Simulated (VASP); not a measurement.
Crystal: ScH.

```
CELL_PARAMETERS angstrom
0.00000 2.14511 2.14511
2.14511 0.00000 2.14511
2.14511 2.14511 0.00000
ATOMIC_POSITIONS crystal
Sc 0.00000 0.00000 0.00000
H 0.50000 0.50000 0.50000
```

The cell comes from a database or a generator and needn't be the stable form of this composition.

The cell isn't the ideal one: Fe -> Sc on all its sites, in the parent's cell.

```yaml
Program: VASP 6.6.1
Task: relaxation of cell and atoms
Functional: PBE
Potentials_or_basis: VASP PAW PBE potentials, release 64 (Sc_sv, H)
Cutoff: 600 eV
k_mesh: 8 × 8 × 8
Occupations: gaussian, width 0.1 eV
Spin: no spin polarisation
```

At the start: pressure 18.5 GPa; volume 9.87 Å³/atom.

Q: Where does the relaxation end?

A: Over 3 steps the energy falls by 93.8 meV/atom and the volume is 11.76 Å³/atom (+19.1 %); space group Fm-3m (No. 225, to 0.05 Å).

Step by step:
| step | energy change (eV) | largest force (eV/Å) | pressure (GPa) | volume (Å³) |
| --- | --- | --- | --- | --- |
| 1 | 0.0000 | 0.0000 | 18.51 | 19.74 |
| 2 | -0.1867 | 0.0000 | 1.01 | 23.18 |
| 3 | -0.1876 | 0.0000 | -0.11 | 23.51 |

Final structure:
```xyz
2
Lattice="0.0000 2.2738 2.2738 2.2738 0.0000 2.2738 2.2738 2.2738 0.0000" Properties=species:S:1:pos:R:3 pbc="T T T"
Sc    0.0000    0.0000    0.0000
H     2.2738    2.2738    2.2738
```

Caveat: the volume moved by over 15 % at a fixed basis, so the end points are rough.

The PBE cell relaxation behind this (2 atoms in its input) took 11 s of wall time on one MPI rank of AMD EPYC 9R45 (Zen 5). Command: `mpirun -np 1 vasp_std > vasp.out`. The host was shared, so the time is rough.
